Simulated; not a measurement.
**LaNi: a relaxation**

The task is a relaxation on LaNi. The structure is shown as the input types it.

Program: an electronic-structure code. Level of theory: DFT, PBE, PAW with the program's default frozen-core files, scalar-relativistic. These are calculated values, not measurements.

### Step 1. Starting point

The structure is orthorhombic, space group Cmcm (No. 63). The conventional cell has a = 3.810 Å, b = 10.904 Å, c = 4.363 Å, α = 90.00°, β = 90.00°, γ = 90.00°. Around La (site symmetry m2m) lie 7 Ni at 2.95 to 3.20 Å. Around Ni (site symmetry m2m) lie 2 Ni at 2.70 Å and 6 La at 2.95 to 2.97 Å.

Structure file:

```xyz
4
Lattice="1.9050 -5.4521 0.0000 1.9050 5.4521 0.0000 0.0000 0.0000 4.3635" Properties=species:S:1:pos:R:3 pbc="T T T"
La    1.9050   -3.9969    3.2726
La    1.9050    3.9969    1.0909
Ni    1.9050   -0.7939    3.2726
Ni    1.9050    0.7939    1.0909
```

### Step 2. Input and run

Contents of input.yaml:

```yaml
crystal:
  lattice:
    - [1.90498144, -5.45213575, 0.0]
    - [1.90498144, 5.45213575, 0.0]
    - [0.0, 0.0, 4.36346257]
  atoms:
    - { symbol: La, position: [0.86654421, 0.13345579, 0.75] }
    - { symbol: La, position: [0.13345579, 0.86654421, 0.25] }
    - { symbol: Ni, position: [0.57280417, 0.42719583, 0.75] }
    - { symbol: Ni, position: [0.42719583, 0.57280417, 0.25] }
kpoints:
  mp_grid: { grid: [1, 1, 1] }
scf:
  occupations: { method: fermi_dirac, width: 0.05 }
  max_iter: 100
hamiltonian:
  xc: pbe
  pseudopotentials: { kind: paw }
output:
  forces: true
  stress: true
relax:
  f_tol: 0.005
  max_steps: 50
  cell: {}
```

The run is started by

```sh
$ dft run input.yaml --threads 2 --pin off --max-ram 6144MiB --backend cpu --events-out ev --progress --plain --runs-dir out
```

Q: Will this input give a usable result? If not, why, and what should change?

This run ends as converged. That alone doesn't make the input a sound one.

In the input, kpoints.mp_grid.grid is [1, 1, 1]. The zone is sampled at a single point, which suits only large cells or molecules.

Run again and compare: set kpoints.mp_grid.grid to [10, 10, 8].

Of two timed runs behind this (inputs of 4 atoms), the shorter needed 3.7 s of wall time and the longer 67 s, on 2 threads of Intel Xeon Platinum 8488C (Sapphire Rapids). The hosts were shared, and the program was a development build.
